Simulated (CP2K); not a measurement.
SiC (Moissanite 3C), 2 atoms in the cell. The structure is cubic, space group F-43m (No. 216). The conventional cell has a = 4.358 Å, b = 4.358 Å, c = 4.358 Å, α = 90.00°, β = 90.00°, γ = 90.00°. Si (site symmetry -43m) is surrounded by 4 C at 1.89 Å. C (site symmetry -43m) has 4 Si at 1.89 Å as nearest neighbours. 

```yaml
Program: CP2K 2026.2
Task: single point
Functional: PBE
Potentials_or_basis: POTENTIAL_UZH Si GTH-PBE-q4, C GTH-PBE-q4; TZVP-MOLOPT-PBE-GTH basis
Density_cutoff: 6123 eV
k_mesh: 10 × 10 × 10
Occupations: gaussian, width 0.029 eV
Spin: no spin polarisation
SCF_solver: diagonalisation with k points
Quickstep_method: GPW
EPS_DEFAULT: 1.0E-10
EPS_SCF: 1.0E-6
MAX_SCF: 100
SCF_GUESS: ATOMIC
k_points_reduced_by_the_point_group: yes
Mesh_centred_on_Gamma: yes
CHOLESKY: OFF
EPS_EIGVAL: 1.0E-7
MIXING_METHOD: BROYDEN_MIXING
MIXING_ALPHA: 0.4
NBUFFER: 8
NGRIDS: 4
Basis_sets: Si TZVP-MOLOPT-PBE-GTH-q4, C TZVP-MOLOPT-PBE-GTH-q4
Potentials: Si GTH-PBE-q4 of POTENTIAL_UZH, C GTH-PBE-q4 of POTENTIAL_UZH
ADDED_MOS: "[10]"
REL_CUTOFF_Ry: 60 Ry
MIXING_BETA_1/bohr: 1.5 1/bohr
CUTOFF_of_the_grids: 450 Ry
```

Potentials or basis: POTENTIAL_UZH Si GTH-PBE-q4, C GTH-PBE-q4; TZVP-MOLOPT-PBE-GTH basis.

The run is started by

```sh
$ OMP_NUM_THREADS=1 cp2k.psmp -i sic_scf.inp -o sic_scf.out
```

Hardware: 1 thread of Arm Neoverse V2, with other jobs on the host.

Q: How long does it take, and how much memory?

A: It took 51 s on 1 thread of Arm Neoverse V2, on a shared host, peak memory 0.25 GiB. Counts: scf iterations 13, k points 47, basis 34, bands 14, force evaluations 1.
